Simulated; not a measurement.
Write the native input for the program that does the following.

```
Task                : projected density of states
Functional          : PBEsol
Potentials or basis : built-in PAW
Cutoff              : 420 eV (not typed: the program's choice for these potentials)
k mesh              : 8 × 8 × 7
Occupations         : fermi-dirac, width 0.05 eV
Spin                : collinear spin, ferromagnetic start
Starting moments    : [1.0, 0.0, 0.0] μB
Hubbard terms       : Yb f U = 3 eV
Hubbard projectors  : ortho-atomic (the default)
Double counting     : fll (the default)
```

Crystal: YbSi2.

```
Yb Si
1.0
     3.77100    0.00000    0.00000
    -1.88550    3.26578    0.00000
     0.00000    0.00000    4.09800
Yb Si
1 2
Direct
  0.00000 0.00000 0.00000
  0.66667 0.33333 0.50000
  0.33333 0.66667 0.50000
```

These files were run (other wordings do the same):

input.yaml

```yaml
crystal:
  lattice:
    - [3.771, 0.0, 0.0]
    - [-1.8855, 3.2657817977, 0.0]
    - [0.0, 0.0, 4.098]
  atoms:
    - { symbol: Yb, position: [0.0, 0.0, 0.0], spin: 1.0 }
    - { symbol: Si, position: [0.6666666667, 0.3333333333, 0.5] }
    - { symbol: Si, position: [0.3333333333, 0.6666666667, 0.5] }
hamiltonian:
  xc: pbesol
  pseudopotentials: { kind: paw }
  hubbard: { sites: [{ species: Yb, l: f, u_eff: 3.0 }] }
magnetization:
  spin_polarized: true
kpoints:
  mp_grid: { grid: [8, 8, 7] }
scf:
  occupations: { method: fermi_dirac, width: 0.05 }
  n_extra_bands: 7
output:
  forces: true
  stress: true
  eigenvalues: true
  dos: { projected: true, de: 0.05, nscf_kmesh: { grid: [12, 12, 11] } }
```

Potentials or basis: built-in PAW.

Command:

```sh
$ dft run input.yaml --threads 2 --pin off --max-ram 5632MiB --backend cpu --events-out ev --progress --plain --runs-dir out
```

Results of the run:

```
Pressure                             : 12.6 GPa
Band gap on the k mesh               : none (metal or under the smearing width)
Net moment                           : 0.00 μB per cell
Absolute moment                      : 0.00 μB per cell
Density of states at the Fermi level : 0.85 states/eV per cell
```

Caveat: the magnetic or orbital state may not be the lowest; spin-orbit coupling is left out, which moves the levels of the heavy elements; the PAW data sets come from PBE, with cores solved anew for the run's functional, which leaves a small shift of forces and pressure.

Wall time 2.5 min on 2 threads of Intel(R) Xeon(R) Processor @ 2.50GHz (Skylake/Cascade Lake), on a shared host, peak memory 0.51 GiB.
